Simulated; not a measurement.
## TiAl2 (Cmmm), random displacements

All numbers below come from DFT PBEsol, scalar-relativistic, plane waves, PAW. Settings: plane waves to 420 eV, k-mesh 14×14×12 (Γ-centred), Gaussian smearing 0.15 eV. No spin polarisation. Energies are free energies at this smearing, counted from the undisturbed cell; pressure is positive in compression.

The starting cell (relaxed at this level; it needn't be the usual structure):

```
Ti Al
1.0
     1.95033   -6.02628    0.00000
     1.95033    6.02628    0.00000
     0.00000    0.00000    3.97242
Ti Al
2 4
Cartesian
  1.9503 -1.8828 0.0000
  1.9503 1.8828 0.0000
  0.0000 0.0000 0.0000
  1.9503 -3.9423 1.9862
  1.9503 3.9423 1.9862
  1.9503 0.0000 1.9862
```

The atoms are displaced (Å, in the unstrained cell):

```tsv
atom	ux	uy	uz
Ti1	-0.088	-0.112	0.117
Ti2	0.014	-0.026	0.021
Al3	-0.009	-0.097	0.073
Al4	0.160	0.077	-0.072
Al5	-0.039	0.075	-0.034
Al6	-0.038	0.083	-0.104
```

Strain (Voigt, engineering shear): (-0.0169, 0.0145, -0.0218, 0.0591, -0.1191, 0.1274).

What are the energy change, the stress and the forces?

ΔE = 300.4 meV/atom; stress (xx, yy, zz, yz, xz, xy; compression positive) (12.17, 8.04, 11.83, -8.44, 14.16, -11.12) GPa.
| atom | Fx (eV/Å) | Fy | Fz |
| --- | --- | --- | --- |
| Ti1 | 0.83 | 1.12 | -2.12 |
| Ti2 | 0.10 | 0.68 | -0.28 |
| Al3 | -0.78 | 0.70 | -1.10 |
| Al4 | -1.30 | -0.78 | 0.74 |
| Al5 | 0.46 | -0.62 | 1.02 |
| Al6 | 0.70 | -1.10 | 1.74 |

Cost: 1 run of about 10 core-minutes, on Arm Neoverse N1 (shared hosts).